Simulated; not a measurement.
**Run, RbYS2**

The input, for the program (plane waves, PAW):

```yaml
crystal:
  lattice:
    - [4.035358, 0.0, 0.0]
    - [-2.017679, 3.494729, 0.0]
    - [-2.017679, 1.16491, 7.591889]
  atoms:
    - { symbol: "Y", position: [0.5, 0.5, 0.5] }
    - { symbol: Rb, position: [0.0, 0.0, 0.0] }
    - { symbol: S, position: [0.2309, 0.7691, 0.6927] }
    - { symbol: S, position: [0.7691, 0.2309, 0.3073] }
  symmetry: { tolerance: 0.0003 }
kpoints:
  mp_grid: { grid: [7, 7, 7], shift: [0, 0, 0] }
  band_path:
    path:
      - [0.0, 0.0, 0.0]
      - [0.0, 0.0, 0.5]
      - [0.6352744, -0.3176372, 0.1823628]
      - [0.6823628, -0.3647256, -0.1823628]
      - [0.5, 0.0, 0.0]
      - [0.0, 0.0, 0.0]
      - [0.6823628, -0.3411814, -0.3411814]
      - [0.6588186, -0.3411814, 0.0]
      - [0.5, -0.5, 0.0]
      - [0.0, 0.0, 0.0]
    npoints: 6
magnetization:
  spin_polarized: false
scf:
  occupations: { method: fermi_dirac }
  lower_state_search: "off"
  max_iter: 200
hamiltonian:
  pseudopotentials: { kind: paw }
  xc: pbe
basis:
  ecutwfc: 420
  fft_grid_basis: typed
output:
  forces: true
  stress: true
  eigenvalues: true
  bader: true
  populations: true
  elf: true
  write_potential: true
  volumetric_format: npy
  dos:
    e_range: [-12, 8]
    de: 0.05
    projected: { site_lists: { Rb: [Rb], S: [S], "Y": ["Y"] } }
checkpoint:
  read: saved_state
```

The saved state is an earlier solution for the same cell, perhaps on another mesh. 

Excerpt of what it printed:

```
SCF iter   1: F=—  Δρ=1.70e-4  dr2=8.03e-5
SCF iter   2: F=—  Δρ=8.96e-5  dr2=2.10e-5
SCF iter   3: F=—  Δρ=1.96e-5  dr2=1.03e-6
SCF iter   4: F=-8927.6592 eV  Δρ=5.82e-6  dr2=5.87e-8
Free energy (F): -8927.6592 eV
Harris-Foulkes:  -8927.6592 eV  (|F-HF|=6.25e-8)
Internal energy: -8927.6592 eV  (E = F + TS)
E sigma→0 (E₀):  -8927.6592 eV
Entropy (-TS):    0.0000 eV (-0.001 meV/atom)
Fermi energy:    7.1204 eV
--- Per-component energies (eV) ---
  E_band       = -192.3785
  E_kinetic    = 714.7746
  E_local      = -1473.1796  (includes V_loc(G=0)·N_el)
  E_nonlocal   = 279.2164
  E_hartree    = 451.0944
  E_xc         = -501.6923
  E_vxc        = -515.4818  (∫ρ·V_xc dr)
  E_paw        = -6643.8815  (= ΣΔE_a)
  E_vpaw       = -99.8986  (= ΣTr[D̂ρ^β])
  E_aug_tail   = 0.0000  (compensation charges beyond the density's cutoff)
  E_ewald      = -1753.9912
  E_smearing   =  0.0000  (= −TS)
--- Forces (eV/Å), atoms counted from 1 ---
  atom   1  Y      0.0000     0.0000     0.0000
  atom   2  Rb     0.0000     0.0000     0.0000
  atom   3  S      0.0000     0.0000     0.1125
  atom   4  S      0.0000     0.0000    -0.1125
--- Stress (GPa, compression-positive) ---
        1.7528       0.0000       0.0000
        0.0000       1.7528       0.0000
        0.0000       0.0000       1.6926
  P = ⅓ Tr σ = 1.7327 GPa (17.327 kbar)
--- Löwdin populations: 4 sites ---
  site symbol       q [e]
     0      Y     10.2680
     1     Rb      8.2519
     2      S      6.6728
     3      S      6.6728
  spilling = 0.0042 (of n_electrons = 32.0000)
```

Origin: a database entry at a rescaled volume.

Timing: the run behind this (4 atoms in its input) took 26 s (wall time) on one thread (processor not recorded). The program was a development build.
